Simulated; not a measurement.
# What is wrong with this input? (Ti₃AlC)

Someone meant to compute Ti₃AlC with PBE, plane waves and PAW and wrote this input.

```yaml
crystal:
  lattice:
    - [4.16993733, 0.0, 0.0]
    - [0.0, 4.16993733, 0.0]
    - [0.0, 0.0, 4.16993733]
  atoms:
    - { symbol: Ti, position: [0.5, 0.5, 0.0] }
    - { symbol: Ti, position: [0.5, 0.0, 0.5] }
    - { symbol: Ti, position: [0.0, 0.5, 0.5] }
    - { symbol: Al, position: [0.0, 0.0, 0.0] }
    - { symbol: C, position: [0.5, 0.5, 0.5] }
basis:
  ecutwfc: 420
kpoints:
  mp_grid: { grid: [8, 8, 8] }
hamiltonian:
  xc: pbe
scf:
  occupations: { method: gaussian, width: 0.1 }
  max_iter: 1
output:
  forces: true
  stress: true
  eigenvalues: true
```

Command:

```bash
dft run input.yaml --threads 1 --pin off --max-ram 2560MiB --backend cpu --events-out ev --progress --plain --runs-dir out
```

The program printed (HF is the Harris–Foulkes energy, dr2 the density residual in eV):

```text
Pseudopotential: Ti, paw, valence charge 12, recommended cutoff 420 eV (normal)
Pseudopotential: Al, paw, valence charge 3, recommended cutoff 420 eV (normal)
Pseudopotential: C, paw, valence charge 4, recommended cutoff 420 eV (normal)
Crystal: 5 atoms, lattice volume = 72.508 Å³
Basis set: ecut = 420 eV, 1365 PW (Γ), exchange–correlation on 60×60×60 points (8 copies of the dense FFT grid, shifted against one another)
Bands: 27, of which v1, the nominal top of the filled ones, is band 22 counted from 1 (21 counted from 0)
Symmetry: 48 space group operations
Space group: Pm-3m (ITA 221), of the structure as read, at distance tolerance 4.2e-5 Å
k-points: 35 of 512
Initial density: superposition of atomic densities, corrected by the library's trained network
SCF iter   1: HF=-8290.482602 eV  Δρ=6.57e-3  dr2=4.87e-2
Error: did not converge after 1 iterations: dr2 = 4.87e-2 (threshold 1.00e-7), under the density mixer `msr1`, which `scf.mixing.algorithm: auto` chose by the deck's other keys (type `scf.mixing.algorithm: msr1` to keep it); raise `scf.max_iter`, which need not help a stalled SCF …
```

Question: Name the fault and the cure.

Answer: The fault is too few SCF iterations allowed. The limit came before the density residual met its threshold. The cure is a higher or no limit.

The change to the input:

```diff
 scf:
-  max_iter: 1
```

With the mended input the run converges and gives a pressure of 1.00 GPa, no gap.

Time of the mended run: 9.3 s on 1 thread of Intel(R) Xeon(R) Processor @ 2.50GHz (Skylake/Cascade Lake), with other jobs on the host, peak memory 0.39 GiB.